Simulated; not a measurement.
FeO:

```xyz
2
Lattice="-1.6021 1.6021 2.0834 1.6021 -1.6021 2.0834 1.6021 1.6021 -2.0834" Properties=species:S:1:pos:R:3 pbc="T T T"
Fe    0.0000    0.0000    0.0000
O     0.0000    0.0000    2.0834
```

The cell comes from a database or a generator and needn't be the stable form of this composition.

Base run:

```yaml
Program: an electronic-structure code
Functional: PBEsol
Potentials_or_basis: all-electron LAPW, inner shells corrected to Dirac's equation
Cutoff: 376 eV
Density_cutoff: 1503 eV
Basis_error_allowed: 0.001 eV/atom
k_mesh: 12 × 12 × 12
Occupations: fermi-dirac, width 0.05 eV
Spin: collinear spin, ferromagnetic start
Starting_moments: "[3.0, 0.0] μB"
```

Its results: pressure -16.2 GPa; net moment 4.00 μB per cell; site moments Fe +3.59; O +0.31 μB.

Problem. After a change of settings the same cell gave: pressure -15.4 GPa; net moment 4.00 μB per cell; site moments Fe +3.58; O +0.33 μB. Which change was it?
A. potentials or basis from all-electron LAPW, inner shells corrected to Dirac's equation to all-electron LAPW, non-relativistic
B. potentials or basis from all-electron LAPW, inner shells corrected to Dirac's equation to all-electron PAW datasets made for the crystal
C. functional from PBEsol to LDA; potentials or basis from all-electron LAPW, inner shells corrected to Dirac's equation to all-electron LAPW, scalar-relativistic
D. potentials or basis from all-electron LAPW, inner shells corrected to Dirac's equation to all-electron LAPW, scalar-relativistic

Solution. A.

Caveats: a cell with one magnetic atom can't hold antiferromagnetic order, which such compounds often take.

Not every run made on this cell is shown here.

Run times: 6 timed runs behind this (inputs of 2 atoms) took 11 s to 16 min of wall time each (median 37 s), on 2 threads of various AMD EPYC, Arm Neoverse and Intel Xeon processors. For example: PBEsol single point, 11 s; PBEsol band structure (3 runs), 28 to 37 s each; LDA band structure, 88 s. Launch command: `dft run input.yaml --threads 2 --pin off --max-ram 6144MiB --backend cpu --events-out ev --progress --plain --runs-dir out`. This isn't a like-for-like benchmark. The hosts were shared, and the program was a development build.
